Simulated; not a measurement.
**How far is PAW off for YRh?**

```
Y Rh
1.0
     3.40700    0.00000    0.00000
     0.00000    3.40700    0.00000
     0.00000    0.00000    3.40700
Y Rh
1 1
Direct
  0.50000 0.50000 0.50000
  0.00000 0.00000 0.00000
```

Atoms are numbered in the order listed.

The cell is COD entry 2310893, as deposited and not checked against the literature; nothing was relaxed.

Levels of theory: DFT, PBEsol, PAW with the program's default frozen-core files, scalar-relativistic; DFT, PBEsol, all-electron LAPW, scalar-relativistic.

For PAW: a Γ-centred 11×11×11 k mesh, Fermi–Dirac smearing of 0.05 eV, cutoff 420 eV, no spin polarisation; the PAW files were made with PBE, and the program remakes their frozen cores for this functional. LAPW targets a basis error of 1 meV/atom. The runs share mesh, smearing and spin set-up. Plane-wave (PAW) pressures include the program's estimate of the Pulay term.

Stress and pressure are positive in compression.

Levels count from the Fermi level.

PAW results:

| quantity | PAW |
| --- | --- |
| pressure (GPa) | -2.46 |
| highest filled level at M (eV) | -0.672 |
| lowest empty level at M (eV) | 0.236 |
| highest filled level at X (eV) | -1.318 |
| lowest empty level at X (eV) | 0.382 |
| highest filled level at R (eV) | -0.626 |

(1) What does full-potential LAPW give for the same quantities?

## Answers

(1) 
```csv
quantity,LAPW
pressure (GPa),-2.46
highest filled level at M (eV),-0.672
lowest empty level at M (eV),0.236
highest filled level at X (eV),-1.319
lowest empty level at X (eV),0.380
highest filled level at R (eV),-0.626
```

Time and hardware: of two timed runs behind this (inputs of 2 atoms), the shorter took 15 s of wall time and the longer 16 s, on one thread of Intel Xeon 6975P-C (Granite Rapids). Launch command: `dft run input.yaml --threads 1 --pin off --max-ram 3072MiB --backend cpu --events-out ev --progress --plain --runs-dir out`. The hosts were shared, and the program was a development build.
